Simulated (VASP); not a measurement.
Runs of VASP 6.6.1 on VSe2. It takes space group P-3m1 (No. 164, trigonal). The conventional cell has a = 3.244 Å, b = 3.244 Å, c = 5.746 Å, α = 90.00°, β = 90.00°, γ = 120.00°. V (site symmetry -3m) is surrounded by 6 Se at 2.44 Å. Se (site symmetry 3m) is surrounded by 3 V at 2.44 Å. 

| task | cell | gap on the mesh (eV) | pressure (GPa) | moment (μB) |
| --- | --- | --- | --- | --- |
| relaxation of the atoms | atoms relaxed from: a relaxed cell with its volume scaled by 0.98 | none | 1.5 | 0.12 |
| relaxation of cell and atoms | relaxed | none | 0.0 | (a) |
| relaxation of the atoms | atoms relaxed from: a relaxed cell with its volume scaled by 1.02 | none | -1.3 | 0.33 |
| vibrations by finite differences | P-3m1, 17.09 Å³/atom | - | - | 0.12 |

Alike in all rows: level PBEsol+D3(BJ); potentials or basis VASP PAW PBE potentials, release 64 (V_sv, Se); spin collinear, ferromagnetic start; k mesh 12 × 12 × 6; cutoff (eV) 520; smearing gaussian 0.02 eV.

**Question.** Fill in the values left out.

**Answer.** (a) 0.17.

Caveats: the PAW data sets were made with another functional, which shifts forces and pressure a little; pairwise dispersion overbinds metals, which lowers pressure and volume.

A k mesh can miss the band edges, and the runs leave out spin-orbit coupling on Se.

A gap of «none» marks a metal or a gap under the smearing width.

Wall times with 3 atoms in the input: PBEsol+D3(BJ) cell relaxation, 2.4 min; PBEsol+D3(BJ) relaxation (2 runs), 1.8 to 4.7 min each; PBEsol+D3(BJ) single point, 9.4 min. They ran on one MPI rank of Intel Xeon 6975P-C (Granite Rapids). Launch command: `mpirun -np 1 vasp_std > vasp.out`. This isn't a like-for-like benchmark. The hosts were shared with other jobs, which can slow a run.
